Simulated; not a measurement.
## S on a Te site in CdTe

All numbers are calculated (PBEsol, no spin polarisation, no spin-orbit coupling; PAW set soft_2, 420 eV, k-mesh 2×2×2 shifted by half a step), not measured.

The relaxed host crystal (Kohn–Sham gap 0.65 eV):

```xyz
2
Lattice="0.0000 3.2455 3.2455 3.2455 0.0000 3.2455 3.2455 3.2455 0.0000" Properties=species:S:1:pos:R:3 pbc="T T T"
Cd    0.0000    0.0000    0.0000
Te    1.6228    1.6228    1.6228
```

Supercell of 32 atoms, rows of the matrix [[1,-3,1],[-3,1,1],[1,1,-3]] times the cell vectors; S on a Te site at (0.250, 0.250, 0.250) in fractions of the cell above. Atoms are relaxed at the host's cell.

Distances from the S atom (Å), by shell of the perfect crystal:

```csv
shell,perfect crystal,"relaxed, charge 0"
4 Cd,2.81,2.58
```

```json
{"charge": "0", "gap of the cell on the mesh (eV)": "2.02", "carriers": "none in the bands"}
```

On this mesh the host's own supercell has a gap of 2.28 eV.

Formation energy of the neutral defect: -0.26 eV, taking atoms from and to the elements' standard states (no corrections for gases), so it belongs to those chemical potentials alone.

The negative sign shows that S binds the host's other elements more strongly than Te does.

Caveats: semilocal functionals make gaps too small, which shifts levels too; small supercell, so energies and levels can be off by tenths of an eV; the atoms kept the symmetry of the start, so a distorted state could lie lower.

Run times: 4 of the runs behind this (inputs of 2 to 32 atoms) needed 1.4 to 74 s of wall time each, on 8 threads of Arm Neoverse V2. Of these: PBEsol cell relaxation (2 atoms), 2.9 s; PBEsol single point (32 atoms), 14 s; PBEsol relaxation (32 atoms), 74 s. This isn't a like-for-like benchmark. The machines were shared, and the program was a development build.
